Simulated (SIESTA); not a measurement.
**CoO under changes of volume**

One of the cells (9.578 Å³/atom); the others are scaled copies at fixed shape and fractional positions:

```
CELL_PARAMETERS angstrom
1.50547 0.86918 2.43993
-1.50547 0.86918 2.43993
0.00000 -1.73837 2.43993
ATOMIC_POSITIONS crystal
Co 0.00000 0.00000 0.00000
O 0.50000 0.50000 0.50000
```

The cell is a database's computed one.

| Item | Value |
| --- | --- |
| Program | SIESTA 5.4.2 |
| Functional | PBEsol |
| Potentials or basis | PseudoDojo 0.4 standard (PBEsol files) |
| Basis | DZP (energy shift 0.003 Ry; two zetas on semicore shells) |
| Grid cutoff | 800 Ry |
| Energy shift | 0.003 Ry |
| k mesh | 8 × 8 × 8 |
| Occupations | fermi-dirac, width 0.05 eV |
| Spin | collinear spin, ferromagnetic start |
| Starting moments | [2.0, 0.0] μB |

```tsv
volume (Å³/atom)	energy over the lowest point (meV/atom)	pressure (GPa)	moment (μB per cell)
9.003	?	?	?
9.195	0.00	-1.6	2.85
9.387	4.51	-5.1	2.89
9.578	12.66	-8.3	2.94
9.770	24.56	-11.5	2.97
9.961	40.13	-14.3	2.99
10.153	58.85	-16.8	2.99
```

**Question.** What does the run at 9.003 Å³/atom give?

**Answer.** Energy over the lowest point 0.37 meV/atom; pressure 2.9 GPa; moment 2.82 μB per cell.

Worked out: A Birch-Murnaghan fit of order 3 (a polynomial in V^(-2/3)) to the other rows has its minimum at 9.08 Å³/atom, just outside them, with B0 = V·E''(V) = 161 GPa (rough, since the energies scatter) at fixed shape and positions, which overstates the stiffness. It gives -0.42 meV/atom at 9.003 Å³/atom, against the run's 0.37, and -dE/dV = 1.3 GPa, against 2.9. A parabola through the other rows of the moment, of slope 0.362 μB per Å³/atom there, extrapolates to 2.78 μB, against the run's 2.82.

Energies are extrapolated to zero smearing.

Caveats: short orbitals over semicore shells can move pressures by several GPa; the basis of atomic orbitals isn't converged, which shifts pressures, moduli and gaps; a cell with one magnetic atom can't hold antiferromagnetic order, which such compounds often take.

Timing: 7 timed runs behind this (PBEsol single point; inputs of 2 atoms) needed 75 s to 1.7 min of wall time each (median 87 s), on one thread of Arm Neoverse V1. Launch command of the longest: `siesta < CoO.fdf > CoO.out 2>&1`. The hosts were shared with other jobs.
